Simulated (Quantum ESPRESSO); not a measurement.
## BaC2 under changes of volume

One of the cells (23.530 Å³/atom); the others are scaled copies at fixed shape and fractional positions:

```
CELL_PARAMETERS angstrom
-2.20352 2.20352 3.63449
2.20352 -2.20352 3.63449
2.20352 2.20352 -3.63449
ATOMIC_POSITIONS crystal
Ba 0.00000 0.00000 0.00000
C 0.41299 0.41299 0.00000
C 0.58701 0.58701 0.00000
```

The cell comes from a database or a generator and needn't be the stable form of this composition.

- Program: Quantum ESPRESSO 7.5
- Functional: LDA
- Potentials or basis: GBRV 1.5 LDA
- Cutoff: 612 eV
- Density cutoff: 4898 eV
- k mesh: 9 × 9 × 9
- Occupations: fermi-dirac, width 0.05 eV
- Spin: no spin polarisation

```csv
volume (Å³/atom),energy over the lowest point (meV/atom),pressure (GPa),gap on the mesh (eV)
22.118,0.00,0.2,1.38
22.589,?,?,?
23.059,6.90,-2.7,1.49
23.530,16.36,-3.9,1.54
24.000,29.28,-5.0,1.58
24.471,45.35,-6.0,1.62
24.942,64.20,-6.9,1.65
```

Question: What does the run at 22.589 Å³/atom give?

Answer: Energy over the lowest point 1.30 meV/atom; pressure -1.3 GPa; gap on the mesh 1.44 eV.

Worked out: A Birch-Murnaghan fit of order 3 (a polynomial in V^(-2/3)) to the other rows has its minimum at 22.22 Å³/atom with B0 = V·E''(V) = 75 GPa and B' = 4.1 at fixed shape and positions, which overstates the stiffness. It gives 1.30 meV/atom at 22.589 Å³/atom, against the run's 1.30, and -dE/dV = -1.2 GPa, against -1.3. A parabola through the other rows of the gap, of slope 2.68 eV per unit of ln V there, gives 1.44 eV, against the run's 1.44.

Energies are extrapolated to zero smearing.

Caveats: spin-orbit coupling is left out, which moves the levels of the heavy elements; an odd mesh through Γ misses points on the zone boundary, where band edges often lie.

Timing: 7 timed runs behind this (LDA single point; inputs of 3 atoms) took 19 to 24 s of wall time each (median 20 s), on 2 MPI ranks of Intel Xeon 6975P-C (Granite Rapids). Launch command: `OMP_NUM_THREADS=1 mpirun -n 2 pw.x -nk 2 -in pw.in > pw.out`. The hosts were shared, so the times are rough.
